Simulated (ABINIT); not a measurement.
A run of ABINIT 10.8.3 (patched build):

Contents of run.abi:

```
# Datasets: one volume each
ndtset 7
getwfk -1
scalecart1 3*0.9795861087
scalecart2 3*0.9864848297
scalecart3 3*0.9932883884
scalecart4 3*1.0000000000
scalecart5 3*1.0066227096
scalecart6 3*1.0131594038
scalecart7 3*1.0196128224

# Pseudopotentials
pp_dirpath "./"
pseudos "W.GGA_PBE-JTH.xml, Nb.GGA_PBE-JTH.xml"

# Structure
acell 5.2727952519 5.2727952519 8.6898955001
rprim
     0.5796732402    -0.8148490257     0.0000000000
     0.5796732402     0.8148490257     0.0000000000
     0.0000000000     0.0000000000     1.0000000000
ntypat 2
znucl 74 41
natom 2
typat 1 2
chkprim 0
chksymtnons 0
tolsym 1.0e-6
xred
     0.5000000000     0.5000000000     0.5000000000
     0.0000000000     0.0000000000     0.0000000000

# Plane-wave basis
ecut 16.0
pawecutdg 32.0
pawxcdev 0

# k points
kptopt 1
ngkpt 10 10 6
nshiftk 1
shiftk 0.0 0.0 0.0

# Exchange and correlation
ixc 11

# Bands and occupations
nband 18
occopt 3
tsmear 0.00183747

# SCF cycle
nstep 100
tolvrs 1.0e-9

# Output
iomode 3
prtwf 1
prtden 0
prteig 0
prtebands 0
enunit 1
```

Potentials or basis: JTH PAW PBE v2.0.

Launch:

```console
$ abinit run.abi > log 2>&1
```

Hardware: 1 thread of Arm Neoverse V1 (shared host).

How long does it take, and how much memory?

Wall time 4.6 min on 1 thread of Arm Neoverse V1 (shared host), peak memory 0.19 GiB. Counts: scf iterations 73, mpi ranks 1, k points 124, bands 18, plane waves 674.
